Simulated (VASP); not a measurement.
# CdGeAs2 (I-42d) in VASP: a series of runs

One crystal, CdGeAs2, is run at these levels: PBE, LDA; tasks: relaxation of cell and atoms.

Program: VASP 6.6.1. These are calculated values, not measurements. Logs are shortened: lines on timing, memory, paths and dates and some standing lists are left out, and cuts for length are marked.

## 1. Starting point

It takes space group I-42d (No. 122, tetragonal). Conventional cell: a = 5.978 Å, b = 5.978 Å, c = 11.329 Å, α = 90.00°, β = 90.00°, γ = 90.00°. Cd (site symmetry -4) is surrounded by 4 As at 2.65 Å. Ge (site symmetry -4) is surrounded by 4 As at 2.45 Å. As (site symmetry 2) has 2 Ge at 2.45 Å and 2 Cd at 2.65 Å as nearest neighbours.

The cell is a database's computed one.

## 2. Relaxation of cell and atoms, PBE

Input file INCAR:

```
SYSTEM = CdGeAs2
ALGO = Normal ; EDIFF = 1E-6
EDIFFG = -0.01 ; ENCUT = 600
GGA = PE ; IBRION = 2
ISIF = 3 ; ISMEAR = 0
KPAR = 2 ; LASPH = .True.
LCHARG = .False. ; LREAL = .False.
LWAVE = .False. ; NELM = 80
NSW = 90 ; PREC = Accurate
SIGMA = 0.03
```

Input file KPOINTS:

```
k-points
0
Gamma
  8 8 8
  0 0 0
```

Input file POSCAR:

```
CdGeAs2
1.0
   -2.9888745628      2.9888745628      5.6642966801
    2.9888745628     -2.9888745628      5.6642966801
    2.9888745628      2.9888745628     -5.6642966801
Cd Ge As
2 2 4
Direct
    0.2500000000      0.7500000000      0.5000000000
    0.5000000000      0.5000000000      0.0000000000
    0.0000000000      0.0000000000      0.0000000000
    0.7500000000      0.2500000000      0.5000000000
    0.8750000000      0.3462175700      0.9712175700
    0.6537824300      0.6250000000      0.5287824300
    0.3750000000      0.9037824300      0.0287824300
    0.0962175700      0.1250000000      0.4712175700
```

Potentials or basis: VASP PAW PBE potentials, release 64 (Cd, Ge_d, As).

Command:

```bash
> cat potpaw_PBE.64/Cd/POTCAR potpaw_PBE.64/Ge_d/POTCAR potpaw_PBE.64/As/POTCAR > POTCAR
> mpirun -np 2 vasp_std > vasp.out
```

OUTCAR:

```text
SYSTEM = CdGeAs2
   EDIFF = 1E-6
   EDIFFG = -0.01
   ENCUT = 600
   GGA = PE
   IBRION = 2
   ISIF = 3
   ISMEAR = 0
   LASPH = .True.
   LREAL = .False.
   NELM = 80
   NSW = 90
   PREC = Accurate

 ion  position               nearest neighbor table
   1  0.250  0.750  0.500-   7 2.65   6 2.65   8 2.65   5 2.65
   2  0.500  0.500  0.000-   6 2.65   5 2.65   7 2.65   8 2.65
   3  0.000  0.000  0.000-   6 2.45   5 2.45   7 2.45   8 2.45
   4  0.750  0.250  0.500-   7 2.45   6 2.45   5 2.45   8 2.45
   5  0.875  0.346  0.971-   3 2.45   4 2.45   1 2.65   2 2.65
   6  0.654  0.625  0.529-   3 2.45   4 2.45   1 2.65   2 2.65
   7  0.375  0.904  0.029-   4 2.45   3 2.45   2 2.65   1 2.65
   8  0.096  0.125  0.471-   3 2.45   4 2.45   2 2.65   1 2.65

  LATTYP: Found a body centered tetragonal cell.
 ALAT       =     5.9777491256
 C/A-ratio  =     1.8951269319

  Lattice vectors:

 A1 = (  -2.9888745628,   2.9888745628,   5.6642966801)
 A2 = (   2.9888745628,  -2.9888745628,   5.6642966801)
 A3 = (   2.9888745628,   2.9888745628,  -5.6642966801)

Analysis of symmetry for initial positions (statically):
=====================================================================
 Subroutine PRICEL returns:
 Original cell was already a primitive cell.

 Routine SETGRP: Setting up the symmetry group for a
 body centered tetragonal supercell.

 Subroutine GETGRP returns: Found  8 space group operations
 (whereof  4 operations were pure point group operations)
 out of a pool of 16 trial point group operations.

The static configuration has the point symmetry S_4 .
 The point group associated with its full space group is D_2d.

Analysis of symmetry for dynamics (positions and initial velocities):
=====================================================================
 Subroutine PRICEL returns:
 Original cell was already a primitive cell.

 Routine SETGRP: Setting up the symmetry group for a
 body centered tetragonal supercell.

 Subroutine GETGRP returns: Found  8 space group operations
 (whereof  4 operations were pure point group operations)
 out of a pool of 16 trial point group operations.

The dynamic configuration has the point symmetry S_4 .
 The point group associated with its full space group is D_2d.

 Subroutine INISYM returns: Found  8 space group operations
 (whereof  4 operations are pure point group operations),
 and found     1 'primitive' translations

----------------------------------------------------------------------------------------

                                     Primitive cell

  volume of cell :     202.4051

  direct lattice vectors                    reciprocal lattice vectors
    -2.988874563  2.988874563  5.664296680     0.000000000  0.167287047  0.088272212
     2.988874563 -2.988874563  5.664296680     0.167287047  0.000000000  0.088272212
     2.988874563  2.988874563 -5.664296680     0.167287047  0.167287047  0.000000000

  length of vectors
     7.067602082  7.067602082  7.067602082     0.189147931  0.189147931  0.236579611

  position of ions in fractional coordinates (direct lattice)
     0.250000000  0.750000000  0.500000000
     0.500000000  0.500000000  0.000000000
     0.000000000  0.000000000  0.000000000
     0.750000000  0.250000000  0.500000000
     0.875000000  0.346217570  0.971217570
     0.653782430  0.625000000  0.528782430
     0.375000000  0.903782430  0.028782430
     0.096217570  0.125000000  0.471217570

  ion indices of the primitive-cell ions
   primitive index   ion index
                 1           1
                 2           2
                 3           3
                 4           4
                 5           5
                 6           6
                 7           7
                 8           8

----------------------------------------------------------------------------------------

 KPOINTS: k-points

Automatic generation of k-mesh.
 Grid dimensions read from file:
 generate k-points for:    8    8    8

 Generating k-lattice:

  Cartesian coordinates                     Fractional coordinates (reciprocal lattice)
     0.000000000  0.020910881  0.011034027     0.125000000 -0.000000000  0.000000000
     0.020910881  0.000000000  0.011034027    -0.000000000  0.125000000  0.000000000
     0.020910881  0.020910881  0.000000000     0.000000000  0.000000000  0.125000000

  Length of vectors
     0.023643491  0.023643491  0.029572451

  Shift w.r.t. Gamma in fractional coordinates (k-lattice)
     0.000000000  0.000000000  0.000000000

 Subroutine IBZKPT returns following result:
 ===========================================

 Found     59 irreducible k-points:

 Following reciprocal coordinates:
            Coordinates               Weight
  0.000000  0.000000  0.000000      1.000000
  0.125000 -0.000000  0.000000      8.000000
  0.250000 -0.000000  0.000000      8.000000
  0.375000 -0.000000  0.000000      8.000000
  0.500000 -0.000000  0.000000      4.000000
  0.125000  0.125000  0.000000      8.000000
[... 16 lines left out ...]
  0.250000  0.125000  0.125000     16.000000
  0.375000  0.125000  0.125000      8.000000
 [... further k-points ...]
   k-points           NKPTS =     59   k-points in BZ     NKDIM =     59   number of bands    NBANDS=     43
   number of dos      NEDOS =    301   number of ions     NIONS =      8
   total plane-waves  NPLWV = 175616
   dimension x,y,z NGX =    56 NGY =   56 NGZ =   56
   dimension x,y,z NGXF=   112 NGYF=  112 NGZF=  112
   ions per type =               2   2   4
   NGX,Y,Z   is equivalent  to a cutoff of  13.17, 13.17, 13.17 a.u.
   NGXF,Y,Z  is equivalent  to a cutoff of  26.34, 26.34, 26.34 a.u.
 SYSTEM =  CdGeAs2
   PREC   = accura    normal or accurate (medium, high low for compatibility)
   ISTART =      0    job   : 0-new  1-cont  2-samecut
   ICHARG =      2    charge: 1-file 2-atom 10-const
   ISPIN  =      1    spin polarized calculation?
   LNONCOLLINEAR =      F non collinear calculations
   LSORBIT =      F    spin-orbit coupling
   LASPH  =      T    aspherical Exc in radial PAW
   ENCUT  =  600.0 eV  44.10 Ry    6.64 a.u.  14.12 14.12 14.12*2*pi/ulx,y,z
   NELM   =     80;   NELMIN=  2; NELMDL= -5     # of ELM steps
   EDIFF  = 0.1E-05   stopping-criterion for ELM
   LREAL  =      F    real-space projection
   EDIFFG = -.1E-01   stopping-criterion for IOM
   NSW    =     90    number of steps for IOM
   IBRION =      2    ionic relax: 0-MD 1-quasi-New 2-CG
   NFREE  =      1    steps in history (QN), initial steepest desc. (CG)
   ISIF   =      3    stress and relaxation
   ISYM   =      2    0-nonsym 1-usesym 2-fastsym
   POTIM  = 0.5000    time-step for ionic-motion
   TEBEG  =    0.0;   TEEND  =   0.0 temperature during run
   PSTRESS=    0.0 pullay stress
   NELECT =      72.0000    total number of electrons
   NUPDOWN=      -1.0000    fix difference up-down
   EMIN   =  10.00;   EMAX   =-10.00  energy-range for DOS
   EFERMI =   0.00;   METHOD = LEGACY
   ISMEAR =     0;   SIGMA  =   0.03  broadening in eV -4-tet -1-fermi 0-gaus
   EFERMI_NEDOS =   21; number of points for ismear=-14 and -15
   IALGO  =     38    algorithm
   IMIX   =      4    mixing-type and parameters
     AMIX     =   0.40;   BMIX     =  1.00
     AMIX_MAG =   1.60;   BMIX_MAG =  1.00
  volume/ion in A,a.u.               =      25.30       170.74
  Fermi-wavevector in a.u.,A,eV,Ry     =   1.159966  2.192018 18.306922  1.345521
  Thomas-Fermi vector in A             =   2.296553
   LORBIT       =      0    0 simple, 1 ext, 2 COOP (PROOUT), +10 PAW based schemes
   GGA     = PE    functional components
   LHFCALC =     F    Hartree Fock is set to
   AEXX    =    0.0000 exact exchange contribution
   IVDW    =     0    specifies the selected vdW correction
   LEPSILON=     F    determine dielectric tensor
   LRPA    =     F    only Hartree local field effects (RPA)
 conjugate gradient relaxation of ions
 non-spin polarized calculation
 Gauss-broadening in eV      SIGMA  =   0.03
  energy-cutoff  :      600.00
  volume of cell :      202.41
 maximum number of plane-waves:      6784
   NGX = 29   NGY = 29   NGZ = 29

--------------------------------------- Ionic step        1  -------------------------------------------

 number of electron      71.9999996 magnetization

 Free energy of the ion-electron system (eV)
  ---------------------------------------------------
  ext. energy  EPLUGINS =         0.00000000
  ---------------------------------------------------
  free energy    TOTEN  =       -29.90253659 eV

  energy without entropy =      -29.90253460  energy(sigma->0) =      -29.90253560

------------------------ aborting loop because EDIFF is reached ----------------------------------------

  FORCE on cell =-STRESS in cart. coord.  units (eV):
  Direction    XX          YY          ZZ          XY          YZ          ZX
  --------------------------------------------------------------------------------------
  -------------------------------------------------------------------------------------
  Total        3.0368876      3.0368876      2.8956765      0.0000000      0.0000000      0.0000000
  in kB       24.0390850     24.0390850     22.9213009      0.0000000      0.0000000      0.0000000
  external PRESSURE =      23.6664903 kB  Pullay stress =       0.0000000 kB
[... 153 lines left out ...]
  energy  without entropy=      -29.9640989231  energy(sigma->0) =      -29.96410043

--------------------------------------- Ionic step        5  -------------------------------------------

 number of electron      71.9999996 magnetization

 Free energy of the ion-electron system (eV)
  ---------------------------------------------------
  ext. energy  EPLUGINS =         0.00000000
  ---------------------------------------------------
  free energy    TOTEN  =       -29.96436593 eV

  energy without entropy =      -29.96436299  energy(sigma->0) =      -29.96436446

 E-fermi :   2.6625     XC(G=0):  -9.1337

 val. band max:        2.5947640457   @ k =   0.1250  -0.0000   0.0000
 cond. band min:       2.7163294434   @ k =   0.0000   0.0000   0.0000
 fundamental gap:      0.1215653977
 Fermi energy:         2.6625289879

 k-point     1 :       0.0000    0.0000    0.0000
  band No.  band energies     occupation
      1     -22.1964      2.00000
      2     -22.1963      2.00000
      3     -22.1963      2.00000
      4     -22.1932      2.00000
      5     -22.1907      2.00000
      6     -22.1907      2.00000
[... 1093 lines left out ...]
     42       6.4852      0.00000
     43       6.4923      0.00000

 [... further k-points ...]

------------------------ aborting loop because EDIFF is reached ----------------------------------------

  FORCE on cell =-STRESS in cart. coord.  units (eV):
  Direction    XX          YY          ZZ          XY          YZ          ZX
  --------------------------------------------------------------------------------------
  -------------------------------------------------------------------------------------
  Total       -0.0233072     -0.0233072      0.0510805      0.0000000      0.0000000      0.0000000
  in kB       -0.1772302     -0.1772302      0.3884216      0.0000000      0.0000000      0.0000000
  external PRESSURE =       0.0113204 kB  Pullay stress =       0.0000000 kB
[... 23 lines left out ...]
  FREE ENERGIE OF THE ION-ELECTRON SYSTEM (eV)
  ---------------------------------------------------
  free  energy   TOTEN  =       -29.9643659281 eV

  energy  without entropy=      -29.9643629935  energy(sigma->0) =      -29.96436446

 reached required accuracy - stopping structural energy minimisation
```

Run time: 12 min. Hardware: 2 MPI ranks of Intel Xeon Platinum 8559C (Emerald Rapids), shared host; peak memory 0.86 GiB.

What came out:

```yaml
Free_energy: -29.9644 eV
Relaxed_volume: 26.34 Å³/atom
Relaxed_cell: a = 7.164 Å, b = 7.164 Å, c = 7.164 Å, α = 129.99°, β = 129.99°, γ = 73.43°
Space_group_after_relaxing_to_0.05_Å: I-42d (No. 122)
Energy_gained_by_relaxing: 7.7 meV/atom
Ionic_steps: 5
Pressure_after_relaxing: 0.0 GPa
Band_gap_on_the_k_mesh: 0.12 eV, indirect (least direct gap 0.21 eV)
```

Step by step:
| step | energy change (eV) | largest force (eV/Å) | pressure (GPa) | volume (Å³) |
| --- | --- | --- | --- | --- |
| 1 | 0.0000 | 0.1334 | 2.37 | 202.41 |
| 2 | -0.0555 | 0.0253 | -0.67 | 213.55 |
| 3 | -0.0612 | 0.0494 | -0.02 | 210.83 |
| 4 | -0.0616 | 0.0302 | -0.01 | 210.78 |
| 5 | -0.0618 | 0.0017 | 0.00 | 210.70 |

Final structure:
```
Cd Ge As
1.0
    -3.02855    3.02855    5.74292
     3.02855   -3.02855    5.74292
     3.02855    3.02855   -5.74292
Cd Ge As
2 2 4
Direct
  0.25000 0.75000 0.50000
  0.50000 0.50000 0.00000
  0.00000 0.00000 0.00000
  0.75000 0.25000 0.50000
  0.87500 0.34806 0.97306
  0.65194 0.62500 0.52694
  0.37500 0.90194 0.02694
  0.09806 0.12500 0.47306
```

Levels at points of the mesh, in eV from the valence-band top:
```csv
k point,band 34,band 35,band 36,band 37,band 38,band 39
"(0.00, 0.00, 0.00)",-0.39,-0.09,-0.09,0.12,1.44,1.75
"(0.50, 0.00, 0.00)",-1.40,-1.15,-0.58,1.69,1.99,2.64
"(0.50, 0.50, 0.00)",-0.99,-0.51,-0.51,0.62,0.62,2.40
"(0.50, 0.50, 0.50)",-1.72,-0.89,-0.89,1.41,1.41,1.71
```

## 3. Relaxation of cell and atoms, PBE

This run uses another cell than the first one, of 26.34 Å³/atom, 1.041 times its volume.

INCAR: that of step 2 with these lines changed.

```diff
@@ -1,4 +1,4 @@
 SYSTEM = CdGeAs2
-ALGO = Normal ; EDIFF = 1E-6
-EDIFFG = -0.01 ; ENCUT = 600
+ALGO = Normal ; EDIFF = 1E-7
+EDIFFG = -0.005 ; ENCUT = 600
 GGA = PE ; IBRION = 2
```

KPOINTS is that of step 2.

Input file POSCAR:

```
CdGeAs2                                 
1.0
   -3.0285493969      3.0285493969      5.7429220882
    3.0285493969     -3.0285493969      5.7429220882
    3.0285493969      3.0285493969     -5.7429220882
  Cd              Ge              As            
     2     2     4
Direct
     0.2500000000000000    0.7500000000000000    0.5000000000000000
     0.5000000000000000    0.5000000000000000    0.0000000000000000
     1.0000000000000000    0.0000000000000000    0.0000000000000000
     0.7500000000000000    0.2500000000000000    0.5000000000000000
     0.8750000000000000    0.3480577073981443    0.9730577073981443
     0.6519422926018557    0.6250000000000000    0.5269422926018557
     0.3750000000000000    0.9019422926018557    0.0269422926018557
     0.0980577073981443    0.1250000000000000    0.4730577073981443
```

Potentials or basis: VASP PAW PBE potentials, release 64 (Cd, Ge_d, As).

Command:

```bash
> cat potpaw_PBE.64/Cd/POTCAR potpaw_PBE.64/Ge_d/POTCAR potpaw_PBE.64/As/POTCAR > POTCAR
> mpirun -np 2 vasp_std > vasp.out
```

Run time: 6.7 min. Hardware: 2 MPI ranks of Intel Xeon Platinum 8559C (Emerald Rapids), shared host; peak memory 0.92 GiB.

The run converged. Its results:

* Free energy: -29.9658 eV
* Relaxed volume: 26.34 Å³/atom
* Relaxed cell: a = 7.166 Å, b = 7.166 Å, c = 7.166 Å, α = 130.00°, β = 130.00°, γ = 73.41°
* Space group after relaxing (to 0.05 Å): I-42d (No. 122)
* Energy gained by relaxing: 0.0 meV/atom
* Ionic steps: 2
* Pressure after relaxing: 0.0 GPa
* Band gap on the k mesh: 0.12 eV, indirect (least direct gap 0.21 eV)

Final structure:
```xyz
8
Lattice="-3.0283 3.0283 5.7451 3.0283 -3.0283 5.7451 3.0283 3.0283 -5.7451" Properties=species:S:1:pos:R:3 pbc="T T T"
Cd    3.0283    0.0000    2.8725
Cd    0.0000    0.0000    5.7451
Ge    0.0000    0.0000    0.0000
Ge    0.0000    3.0283    2.8725
As    1.3509    4.5425    1.4363
As    1.5142    1.6774    4.3088
As    1.6774   -1.5142    7.1814
As    1.5142    1.3509   -1.4363
```

Levels at points of the mesh, in eV from the valence-band top:
```tsv
k point	band 33	band 34	band 35	band 36	band 37	band 38	band 39	band 40
(0.00, 0.00, 0.00)	-1.98	-0.39	-0.09	-0.09	0.12	1.44	1.75	2.89
(0.50, 0.00, 0.00)	-1.99	-1.40	-1.15	-0.58	1.69	1.99	2.64	3.40
(0.50, 0.50, 0.00)	-0.99	-0.99	-0.51	-0.51	0.62	0.62	2.40	2.40
(0.50, 0.50, 0.50)	-1.71	-1.71	-0.89	-0.89	1.41	1.41	1.71	1.71
```

A k mesh can miss the band edges. A hybrid or GW would open this gap; PBE tends to underestimate it.

(Continued in part 2 of 2.)
